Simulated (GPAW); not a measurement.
Here is a GPAW 26.7.0 calculation.

The input run.py:

```python
from ase.calculators.mixing import SumCalculator
from ase.eos import EquationOfState
from ase.io import Trajectory
from ase.spacegroup import crystal
from ase.units import GPa
from dftd3.ase import DFTD3
from gpaw import GPAW, PW

# Te 4c
# Be 4a
atoms = crystal(['Te', 'Be'],
                basis=[[0.25, 0.25, 0.25],
                       [0.0, 0.0, 0.0]],
                spacegroup=216, setting=1,  # F-43m
                cellpar=[5.54, 5.54, 5.54, 90.0, 90.0, 90.0],
                primitive_cell=True)

traj = Trajectory('eos.traj', 'w')
volumes, energies = [], []
for x in [0.94, 0.96, 0.98, 1.0, 1.02, 1.04, 1.06]:
    a = atoms.copy()
    a.set_cell(atoms.cell * x**(1 / 3), scale_atoms=True)
    calc = GPAW(mode=PW(800),
                xc='MGGA_X_R2SCAN+MGGA_C_R2SCAN',
                kpts={'size': (8, 8, 8), 'gamma': True},
                occupations={'name': 'fermi-dirac', 'width': 0.05},
                nbands=11,
                convergence={'density': 1e-05, 'energy': 1e-05},
                maxiter=150,
                txt=f'eos-{x:.2f}.txt')
    a.calc = SumCalculator([calc, DFTD3(method='r2scan', damping='d3bj')])
    energies.append(a.get_potential_energy())
    volumes.append(a.get_volume())
    p = -a.get_stress()[:3].mean() / GPa
    calc.write(f'eos-{x:.2f}.gpw')
    traj.write(a)
    print(f'{x:.2f} {volumes[-1]:10.4f} A^3 {energies[-1]:14.6f} eV {p:9.3f} GPa', flush=True)

v0, e0, B = EquationOfState(volumes, energies, eos='birchmurnaghan').fit()
print(f'V0 = {v0:.4f} A^3, E0 = {e0:.6f} eV, B0 = {B / GPa:.2f} GPa')
```

Potentials or basis: GPAW PAW data sets (gpaw-data 1.2.1), pw.

Command:

```sh
$ OMP_NUM_THREADS=1 python run.py
```

Q: What does it give for the equilibrium volume?

A: 22.24 Å³/atom (rough: see the caveat).

Q: Predict the bulk modulus.

A: 62 GPa (rough).

Energy against volume, from the lowest point:
```
volume (Å³/atom)  energy (meV/atom)
          19.979              52.91
          20.404              33.63
          20.829              19.12
          21.254               8.93
          21.679               2.68
          22.104               0.00
          22.529               0.57
```

Caveat: the PAW data sets were made with another functional, which shifts forces and pressure a little. Spin-orbit coupling is left out, which matters for the levels of Te.

A run of the r2SCAN+D3(BJ) equation of state behind this (2 atoms in its input) took 3.3 min on one thread of Intel Xeon Platinum 8488C (Sapphire Rapids). The host was shared, so the time is rough.
